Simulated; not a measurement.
The system is BW.

```
W B
1.0
     1.58091   -4.24112    0.00000
     1.58091    4.24112    0.00000
     0.00000    0.00000    3.09513
W B
2 2
Direct
  0.14461 0.85539 0.25000
  0.85539 0.14461 0.75000
  0.43898 0.56102 0.25000
  0.56102 0.43898 0.75000
```

The cell comes from a database or a generator and needn't be the stable form of this composition.

Base run:

| Property | Result |
| --- | --- |
| Program | unnamed code |
| Functional | BLYP |
| Potentials or basis | built-in PAW |
| Cutoff | 420 eV |
| Density cutoff | 1680 eV |
| k mesh | 9 × 9 × 9 |
| Occupations | fermi-dirac, width 0.05 eV |
| Spin | no spin polarisation |

Its results: band gap on the k mesh none (metal or under the smearing width); pressure 14.6 GPa; largest force 0.129 eV/Å.

The run is repeated on the same cell with these changes: functional from BLYP to LDA. What comes out?

Band gap on the k mesh none (metal or under the smearing width); pressure -10.0 GPa; largest force 0.029 eV/Å.

LDA binds more tightly than BLYP, so the same cell stands under less pressure.

Caveats: the PAW data sets come from PBE, with cores solved anew for the run's functional, which leaves a small shift of forces and pressure; the potentials were made for another functional, which shifts forces and pressure (some runs).

Not every run made on this cell is shown here.

Wall times with 4 atoms in the input: LDA band structure, 7.4 s; BLYP band structure, 7.5 s. They ran on one thread of Intel Xeon at 2.3 GHz. Launch command: `dft run input.yaml --threads 1 --pin off --max-ram 3584MiB --backend cpu --events-out ev --progress --plain --runs-dir out`. This isn't a like-for-like benchmark. The hosts were shared with other jobs. The program was a development build.
